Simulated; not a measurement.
# TaAs₂

Computed with an electronic-structure code (plane waves, PAW, 420 eV cutoff): PBE, scalar-relativistic, no spin polarisation, Γ-centred 10×10×4 mesh, 0.05 eV Gaussian smearing; PAW files: the program's generated set soft_2.

```
As Ta
1.0
     4.71825   -1.70961    0.00685
     4.71825    1.70961    0.00685
    -3.89321    0.00000    6.80219
As Ta
4 2
Direct
  0.14041 0.14041 0.52760
  0.85959 0.85959 0.47240
  0.59455 0.59455 0.89266
  0.40545 0.40545 0.10734
  0.84310 0.84310 0.80459
  0.15690 0.15690 0.19541
```

The chain of runs began from a structure of the Materials Project database, expanded in volume; all values here are this work's own. Such entries can be computed or ordered models and not known phases.

The geometry was relaxed with PBE and stays fixed; the gap of the first row includes a band path, the others are on their meshes. A negative pressure means that the level wants a smaller cell.

| level | k-mesh | gap (eV) | P (GPa) | rough cost (core-min) |
| --- | --- | --- | --- | --- |
| PBE | 10×10×4 | metal | 0.0 | – |
| PBEsol | 10×10×4 | metal | -5.1 | 0.6 |
| LDA | 10×10×4 | metal | -8.0 | 0.6 |
| r²SCAN | 10×10×4, 500 eV | metal | -2.3 | 1.5 |

Q: Give the gap and the pressure for PBE with spin–orbit coupling (10×10×4).

A: Gap zero (metallic), pressure -0.1 GPa; cost roughly 7 core-minutes.

**Reading the ladder.**

To first order a pressure P at this geometry moves the equilibrium volume by ΔV/V ≈ P/B0, with B0 = 132 GPa from PBE's equation of state: r²SCAN −2.29/131.5 = −1.7 %, about 18.0 Å³/atom; PBEsol −5.14/131.5 = −3.9 %, about 17.6 Å³/atom; LDA −8.05/131.5 = −6.1 %, about 17.2 Å³/atom (from 18.30). These are estimates, not relaxations, and those over 6 % overshoot where the cell shrinks, since it stiffens.

The pressures rise from LDA over PBEsol to PBE. The gradient terms favour an uneven density and so weaken the binding; PBEsol's are smaller than PBE's, and LDA has none.

Pressures are a third of the stress tensor's trace; costs are rough, on shared cores (Arm Neoverse V2).
